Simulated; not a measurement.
## Rb₂S

```
Rb S
1.0
     0.00000    3.82500    3.82500
     3.82500    0.00000    3.82500
     3.82500    3.82500    0.00000
Rb S
2 1
Direct
  0.25000 0.25000 0.25000
  0.75000 0.75000 0.75000
  0.00000 0.00000 0.00000
```

Atoms are numbered in the order listed.

The cell is COD entry 1010429, as deposited and not checked against the literature; nothing was relaxed. It is an old determination, and later ones may differ.

All numbers are computed: DFT, PBE, all-electron LAPW, scalar-relativistic; DFT, PBE, PAW with the program's default frozen-core files, scalar-relativistic.

For LAPW: a Γ-centred 6×6×6 k mesh, Fermi–Dirac smearing of 0.01 eV, basis error target 1 meV/atom, no spin polarisation. PAW takes a cutoff of 420 eV at this cell. The runs share mesh, smearing and spin set-up. Values come from LAPW unless marked.

| Quantity | Value |
| --- | --- |
| Pressure at this cell | 1.30 GPa |
| Löwdin charges (with 0.18 e of the cell spilling out of the atomic basis, so their sizes and signs hang on that basis) | Rb1 0.73, S3 -1.28 e |
| Bader charges (from the PAW run) | Rb1 +0.74, S3 -1.48 e |
| Volume per atom | 37.31 Å³ |

Problem. Predict this quantity. Smallest direct gap on the path.

Solution. 2.55 eV.

Problem. Predict this quantity. Band gap.

Solution. 2.11 eV, indirect from X (0.5, 0, 0.5) to Γ.

Cost: of two timed runs behind this (inputs of 3 atoms), the shorter needed 13 s of wall time and the longer 17 s, on one thread (processor not recorded). The program was a development build.
